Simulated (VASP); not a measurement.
**TaF3: relaxation of cell and atoms with BLYP**

TaF3:

```
CELL_PARAMETERS angstrom
3.90120 0.00000 0.00000
0.00000 3.90120 0.00000
0.00000 0.00000 3.90120
ATOMIC_POSITIONS crystal
Ta 0.00000 0.00000 0.00000
F 0.00000 0.00000 0.50000
F 0.00000 0.50000 0.00000
F 0.50000 0.00000 0.00000
```

```
Program                : VASP 6.6.1
Task                   : relaxation of cell and atoms
Functional             : BLYP
Potentials or basis    : VASP PAW PBE potentials, release 64 (Ta_pv, F)
Cutoff                 : 600 eV
k mesh                 : 5 × 5 × 5
Occupations            : fermi-dirac, width 0.05 eV
Spin                   : no spin polarisation
Further INCAR settings : ALGO = Normal; EDIFF = 1e-06; IBRION = 2; EDIFFG = -0.005; NSW = 60; ISIF = 3
```

The relaxed volume is 18.06 Å³/atom, the relaxed cell is a = 4.164 Å, b = 4.164 Å, c = 4.164 Å, α = 90.00°, β = 90.00°, γ = 90.00° and the space group after relaxing (to 0.05 Å) is Pm-3m (No. 221). The energy gained by relaxing is 258.3 meV/atom, the ionic steps are 19 and the pressure after relaxing is 0.0 GPa. The band gap on the k mesh is none (metal or under the smearing width).

Step by step:
| step | energy change (eV) | largest force (eV/Å) | pressure (GPa) | volume (Å³) |
| --- | --- | --- | --- | --- |
| 1 | 0.0000 | 0.0000 | 30.77 | 59.37 |
| 2 | -0.2999 | 0.0000 | -13.41 | 87.39 |
| 3 | -1.0325 | 0.0000 | -0.49 | 72.58 |
| 4 | -1.0330 | 0.0000 | -0.09 | 72.30 |
| 5 | -1.0329 | 0.0000 | 0.29 | 72.03 |
| 6 | -1.0329 | 0.0000 | 0.28 | 72.03 |
| 7 | -1.0329 | 0.0000 | 0.27 | 72.04 |
| 8 | -1.0329 | 0.0000 | 0.26 | 72.04 |
| 9 | -1.0329 | 0.0000 | 0.26 | 72.04 |
| 10 | -1.0329 | 0.0000 | 0.26 | 72.04 |
| 11 | -1.0329 | 0.0000 | 0.26 | 72.04 |
| 12 | -1.0329 | 0.0000 | 0.26 | 72.04 |
| 13 | -1.0329 | 0.0000 | 0.26 | 72.05 |
| 14 | -1.0329 | 0.0000 | 0.25 | 72.05 |
| 15 | -1.0330 | 0.0000 | 0.24 | 72.07 |
| 16 | -1.0330 | 0.0000 | 0.18 | 72.10 |
| 17 | -1.0330 | 0.0000 | 0.10 | 72.15 |
| 18 | -1.0331 | 0.0000 | -0.06 | 72.26 |
| 19 | -1.0331 | 0.0000 | 0.01 | 72.22 |

Final structure:
```xyz
4
Lattice="4.1644 0.0000 0.0000 0.0000 4.1644 0.0000 0.0000 0.0000 4.1644" Properties=species:S:1:pos:R:3 pbc="T T T"
Ta    0.0000    0.0000    0.0000
F     0.0000    0.0000    2.0822
F     0.0000    2.0822    0.0000
F     2.0822    0.0000    0.0000
```

Levels at points of the mesh, in eV from the Fermi level:
```tsv
k point	band 14	band 15	band 16	band 17	band 18	band 19
(0.00, 0.00, 0.00)	-7.86	-7.86	-0.82	-0.82	-0.82	-0.01
```

It took 3.2 min on 1 thread of AMD EPYC 9R45 (Zen 5), on a shared host, peak memory 0.15 GiB.

Caveat: the volume moved by over 15 % at a fixed basis, so the end points are rough; the PAW data sets were made with another functional, which shifts forces and pressure a little. BLYP gives volumes clearly too large for solids.
